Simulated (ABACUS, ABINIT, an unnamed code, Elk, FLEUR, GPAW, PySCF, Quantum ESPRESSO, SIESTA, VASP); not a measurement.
One calculation of PbSe, 11 ways

```
Pb Se
1.0
     0.00000    3.06065    3.06065
     3.06065    0.00000    3.06065
     3.06065    3.06065    0.00000
Pb Se
1 1
Cartesian
  0.0000 0.0000 0.0000
  3.0606 3.0606 3.0606
```

Alike in all runs: functional PBE; k mesh 8 × 8 × 8; occupations fermi-dirac, width 0.05 eV; no spin polarisation; no spin-orbit coupling. Pressure is positive in compression and, in plane waves, holds the error of the finite cutoff, which the unnamed code's Pulay term estimates and takes out.

```
                                                                                   program and potentials  plane-wave cutoff (eV)                                                                      notes  band gap (eV)  pressure (GPa)
                                                                               FLEUR, all-electron, FLAPW                       -                                                                          -           0.29               -
                                                                     VASP, PBE PAW files Pb_d, Se, 520 eV                     520                                    10 valence electrons an atom on average           0.29            2.40
SIESTA, files PseudoDojo sr-pbe-0.4.1-standard, DZP (energy shift 0.003 Ry; two zetas on semicore shells)                       -                      atomic basis; 15 valence electrons an atom on average           0.36            3.78
                                                  PySCF, DZVP-MOLOPT-SR/GTH-PBE (potentials made for PBE)                       -                       atomic basis; 5 valence electrons an atom on average           0.32               -
                                                 ABACUS, PseudoDojo NC SR 0.4.1 PBE standard, plane waves                    1184                                    15 valence electrons an atom on average           0.30            2.41
                                                          unnamed, all-electron LAPW, scalar-relativistic                       -                                                                          -           0.29            2.42
                                                                   unnamed, unnamed-code PAW (earlier soft set)                     420  15 valence electrons an atom on average; Pulay term of +0.02 GPa included           0.29            2.42
                                                                    Elk, all-electron APW+lo, large basis                       -                                                                          -           0.29               -
                                                               GPAW, GPAW PAW data sets (gpaw-data 1.2.1)                     600                                    10 valence electrons an atom on average           0.24            2.21
                                                                Quantum ESPRESSO, SSSP 1.3 efficiency PBE                     748                                    10 valence electrons an atom on average           0.30            2.35
                                                                                 ABINIT, JTH PAW PBE v2.0                     599                                    10 valence electrons an atom on average           0.29            2.44
```

The band gap spans 0.24 (GPAW, GPAW PAW data sets (gpaw-data 1.2.1)) to 0.36 eV (SIESTA, files PseudoDojo sr-pbe-0.4.1-standard, DZP (energy shift 0.003 Ry; two zetas on semicore shells)), with all-electron results at 0.29. The pressure spans 2.21 (GPAW, GPAW PAW data sets (gpaw-data 1.2.1)) to 3.78 GPa (SIESTA, files PseudoDojo sr-pbe-0.4.1-standard, DZP (energy shift 0.003 Ry; two zetas on semicore shells)), with all-electron results at 2.42. Spin-orbit coupling, left out here, moves the band edges of heavy atoms. Rows in atomic bases carry the error of their basis and grid, which can be large.

The functional is the same throughout but for its coding, so the spread measures potentials, basis and numerics; runs on potential files found faulty are left out.

The three all-electron codes agree on a gap of 0.29 eV, and most of the pseudopotential and PAW runs reproduce it closely. SIESTA's high gap and pressure probably come from its local basis rather than its potentials, since ABACUS, with plane waves and potentials of the same PseudoDojo family, lies close to the all-electron values. GPAW is low in both quantities; its valence count matches that of VASP and ABINIT, so the count alone doesn't explain this.

The positive pressures show that PBE favours a larger cell, in line with its usual underbinding. In rock-salt PbSe the gap lies at L, between a valence edge of Se 4p with antibonding Pb 6s character and a conduction edge largely of Pb 6p. Expansion weakens the s–p repulsion and widens the gap, so relaxation would probably raise it. Spin-orbit coupling lowers the Pb 6p edge and acts the other way, strongly enough that the agreement between codes doesn't establish the physical gap or even the band ordering at L.

Timing (inputs of 2 atoms): PBE single point in the unnamed code (2 runs), 1.3 to 7.8 s each on one thread. Each time covers all that its run computed. The hosts were shared, and the unnamed code was a development build. The version of Quantum ESPRESSO was 7.5.
